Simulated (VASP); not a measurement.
# MgGeP2 (I-42d) in VASP: settings compared, part 2 of 2

VASP 6.6.1.

### 4 Band structure, BLYP

INCAR

```
PREC = Accurate
ENCUT = 520
EDIFF = 1E-6
ISMEAR = -1
SIGMA = 0.05
LREAL = F
LASPH = T
NELM = 80
ALGO = Fast
ISIF = 2
LWAVE = F
LCHARG = F
GGA = B5
ALDAX = 1.0
AGGAX = 1.0
AGGAC = 1.0
ALDAC = 0.0
NBANDS = 36
```

KPOINTS

```
Automatic mesh
0
Gamma
  5 5 5
```

POSCAR

```
MgGeP2
1.0
   -2.8796417686      2.8796417686      5.3120331278
    2.8796417686     -2.8796417686      5.3120331278
    2.8796417686      2.8796417686     -5.3120331278
Ge P Mg
2 4 2
Direct
    0.7500000000      0.2500000000      0.5000000000
    0.0000000000      0.0000000000      0.0000000000
    0.6554368600      0.1250000000      0.0304368600
    0.0945631400      0.6250000000      0.9695631400
    0.3750000000      0.3445631400      0.4695631400
    0.8750000000      0.9054368600      0.5304368600
    0.2500000000      0.7500000000      0.5000000000
    0.5000000000      0.5000000000      0.0000000000
```

KPOINTS_OPT

```
path GXYSGZS1NPY1Z,XP
15
line-mode
reciprocal
 0.0000000000  0.0000000000  0.0000000000  G
 0.0000000000  0.0000000000  0.5000000000  X

 0.0000000000  0.0000000000  0.5000000000  X
-0.1469350426  0.1469350426  0.5000000000  Y

-0.1469350426  0.1469350426  0.5000000000  Y
-0.3234675213  0.3234675213  0.3234675213  S

-0.3234675213  0.3234675213  0.3234675213  S
 0.0000000000  0.0000000000  0.0000000000  G

 0.0000000000  0.0000000000  0.0000000000  G
 0.5000000000  0.5000000000 -0.5000000000  Z

 0.5000000000  0.5000000000 -0.5000000000  Z
 0.3234675213  0.6765324787 -0.3234675213  S1

 0.3234675213  0.6765324787 -0.3234675213  S1
 0.0000000000  0.5000000000  0.0000000000  N

 0.0000000000  0.5000000000  0.0000000000  N
 0.2500000000  0.2500000000  0.2500000000  P

 0.2500000000  0.2500000000  0.2500000000  P
 0.5000000000  0.5000000000 -0.1469350426  Y1

 0.5000000000  0.5000000000 -0.1469350426  Y1
 0.5000000000  0.5000000000 -0.5000000000  Z

 0.0000000000  0.0000000000  0.5000000000  X
 0.2500000000  0.2500000000  0.2500000000  P
```

The run is started by

```
> cat potpaw_PBE.64/Ge_d/POTCAR potpaw_PBE.64/P/POTCAR potpaw_PBE.64/Mg/POTCAR > POTCAR
> mpirun -np 1 vasp_std > vasp.out
```

Run time: 16 min. Hardware: 1 thread of Intel Xeon 6975P-C (Granite Rapids), shared host; peak memory 0.46 GiB.

Results (log left out):

```yaml
Free_energy: -31.2304 eV
Pressure: 4.7 GPa
Largest_force: 0.413 eV/Å
Band_gap_on_the_k_mesh: 1.64 eV, indirect (least direct gap 1.67 eV)
Band_gap_along_the_path: 1.62 eV, indirect (least direct gap 1.67 eV)
```

Forces in eV/Å, atoms in the order of the input:
```
Ge   0.000  0.000  0.000
Ge   0.000  0.000  0.000
P    0.000 -0.413  0.000
P    0.000  0.413  0.000
P    0.413  0.000  0.000
P   -0.413  0.000  0.000
Mg   0.000  0.000  0.000
Mg   0.000  0.000  0.000
```

Stress tensor (GPa, compression positive):
```
4.63 0.00 0.00
0.00 4.63 0.00
0.00 0.00 4.81
```

Levels at the corners of the path, in eV from the valence-band top:
```
point  band 23  band 24  band 25  band 26  band 27  band 28  band 29  band 30
    Γ    -1.80    -0.21    -0.21     0.00     1.67     1.76     2.25     3.71
    X    -0.92    -0.92    -0.48    -0.48     1.73     1.73     3.51     3.51
    X    -0.92    -0.92    -0.48    -0.48     1.73     1.73     3.51     3.51
    Y    -1.02    -1.02    -0.64    -0.64     2.04     2.04     3.68     3.68
    Y    -1.02    -1.02    -0.64    -0.64     2.04     2.04     3.68     3.68
    S    -1.66    -1.34    -0.86    -0.38     1.82     2.74     2.75     3.53
    S    -1.66    -1.34    -0.86    -0.38     1.82     2.74     2.75     3.53
    Γ    -1.80    -0.21    -0.21     0.00     1.67     1.76     2.25     3.71
    Γ    -1.80    -0.21    -0.21     0.00     1.67     1.76     2.25     3.71
    Z    -1.79    -1.79    -0.76    -0.76     1.66     1.66     2.10     2.10
    Z    -1.79    -1.79    -0.76    -0.76     1.66     1.66     2.10     2.10
   S1    -1.66    -1.34    -0.86    -0.38     1.82     2.74     2.75     3.53
   S1    -1.66    -1.34    -0.86    -0.38     1.82     2.74     2.75     3.53
    N    -1.52    -1.14    -0.93    -0.59     2.54     2.63     3.39     4.21
    N    -1.52    -1.14    -0.93    -0.59     2.54     2.63     3.39     4.21
    P    -0.82    -0.82    -0.81    -0.81     2.07     2.07     3.32     3.32
    P    -0.82    -0.82    -0.81    -0.81     2.07     2.07     3.32     3.32
   Y1    -1.02    -1.02    -0.64    -0.64     2.04     2.04     3.68     3.68
   Y1    -1.02    -1.02    -0.64    -0.64     2.04     2.04     3.68     3.68
    Z    -1.79    -1.79    -0.76    -0.76     1.66     1.66     2.10     2.10
    X    -0.92    -0.92    -0.48    -0.48     1.73     1.73     3.51     3.51
    P    -0.82    -0.82    -0.81    -0.81     2.07     2.07     3.32     3.32
```

Caveat: the PAW data sets were made with another functional, which shifts forces and pressure a little. Expect the measured gap to be larger: semilocal functionals such as BLYP lack the derivative discontinuity.

### 5 Band structure, AM05

Edit INCAR of step 4 so:

```diff
@@ -12,7 +12,3 @@
 LCHARG = F
-GGA = B5
-ALDAX = 1.0
-AGGAX = 1.0
-AGGAC = 1.0
-ALDAC = 0.0
+GGA = AM
 NBANDS = 36
```

KPOINTS is that of step 4.

POSCAR is that of step 4.

KPOINTS_OPT is that of step 4.

The run is started by

```
> cat potpaw_PBE.64/Ge_d/POTCAR potpaw_PBE.64/P/POTCAR potpaw_PBE.64/Mg/POTCAR > POTCAR
> mpirun -np 1 vasp_std > vasp.out
```

Wall time 16 min (1 thread of Intel Xeon 6975P-C (Granite Rapids), shared host); peak memory 0.47 GiB.

It converged, with:

```yaml
Free_energy: -37.0441 eV
Pressure: 0.0 GPa
Largest_force: 0.013 eV/Å
Band_gap_on_the_k_mesh: 1.43 eV, direct
Band_gap_along_the_path: 1.43 eV, direct
```

Forces on the atoms (eV/Å):
```
Ge   0.000  0.000  0.000
Ge   0.000  0.000  0.000
P    0.000  0.013  0.000
P    0.000 -0.013  0.000
P   -0.013  0.000  0.000
P    0.013  0.000  0.000
Mg   0.000  0.000  0.000
Mg   0.000  0.000  0.000
```

Stress tensor (GPa, compression positive):
```
 0.05  0.00  0.00
 0.00  0.05  0.00
 0.00  0.00 -0.16
```

Levels at the corners of the path, in eV from the valence-band top:
```tsv
point	band 22	band 23	band 24	band 25	band 26	band 27	band 28	band 29	band 30	band 31
Γ	-1.85	-1.85	-0.21	-0.21	0.00	1.43	1.81	2.14	3.62	3.62
X	-1.67	-0.93	-0.93	-0.48	-0.48	1.67	1.67	3.42	3.42	4.03
X	-1.67	-0.93	-0.93	-0.48	-0.48	1.67	1.67	3.42	3.42	4.03
Y	-1.99	-1.04	-1.04	-0.64	-0.64	1.99	1.99	3.56	3.56	3.96
Y	-1.99	-1.04	-1.04	-0.64	-0.64	1.99	1.99	3.56	3.56	3.96
S	-2.31	-1.70	-1.38	-0.87	-0.38	1.69	2.61	2.69	3.36	4.13
S	-2.31	-1.70	-1.38	-0.87	-0.38	1.69	2.61	2.69	3.36	4.13
Γ	-1.85	-1.85	-0.21	-0.21	0.00	1.43	1.81	2.14	3.62	3.62
Γ	-1.85	-1.85	-0.21	-0.21	0.00	1.43	1.81	2.14	3.62	3.62
Z	-2.05	-1.83	-1.83	-0.77	-0.77	1.51	1.51	1.88	1.88	3.56
Z	-2.05	-1.83	-1.83	-0.77	-0.77	1.51	1.51	1.88	1.88	3.56
S1	-2.31	-1.70	-1.38	-0.87	-0.38	1.69	2.61	2.69	3.36	4.13
S1	-2.31	-1.70	-1.38	-0.87	-0.38	1.69	2.61	2.69	3.36	4.13
N	-2.58	-1.53	-1.17	-0.95	-0.61	2.53	2.54	3.28	4.05	4.17
N	-2.58	-1.53	-1.17	-0.95	-0.61	2.53	2.54	3.28	4.05	4.17
P	-2.08	-0.84	-0.84	-0.82	-0.82	2.02	2.02	3.23	3.23	4.35
P	-2.08	-0.84	-0.84	-0.82	-0.82	2.02	2.02	3.23	3.23	4.35
Y1	-1.99	-1.04	-1.04	-0.64	-0.64	1.99	1.99	3.56	3.56	3.96
Y1	-1.99	-1.04	-1.04	-0.64	-0.64	1.99	1.99	3.56	3.56	3.96
Z	-2.05	-1.83	-1.83	-0.77	-0.77	1.51	1.51	1.88	1.88	3.56
X	-1.67	-0.93	-0.93	-0.48	-0.48	1.67	1.67	3.42	3.42	4.03
P	-2.08	-0.84	-0.84	-0.82	-0.82	2.02	2.02	3.23	3.23	4.35
```

Caveat: the PAW data sets were made with another functional, which shifts forces and pressure a little. As with any semilocal functional, this AM05 gap is likely too small.

### 6 Summary

| level | gap on the mesh (eV) | pressure (GPa) | largest force (eV/Å) |
| --- | --- | --- | --- |
| RPBE | 1.57 | 3.3 | 0.17 |
| revPBE | 1.55 | 2.9 | 0.15 |
| BLYP | 1.64 | 4.7 | 0.41 |
| AM05 | 1.43 | 0.0 | 0.01 |

Alike in all rows: task band structure; potentials or basis VASP PAW PBE potentials, release 64 (Ge_d, P, Mg); no spin polarisation; cell as given; k mesh 5 × 5 × 5; cutoff (eV) 520; smearing fermi-dirac 0.05 eV.

On the cell as given the gap runs from 1.43 eV (AM05) to 1.62 eV (BLYP). The pressure there spans 0.0 GPa (AM05) to 4.7 GPa (BLYP); a positive pressure means that this level wants a larger cell, a negative one a smaller.

Caveats: the PAW data sets were made with another functional, which shifts forces and pressure a little.

Absolute energies hang on the potentials; compare differences alone.
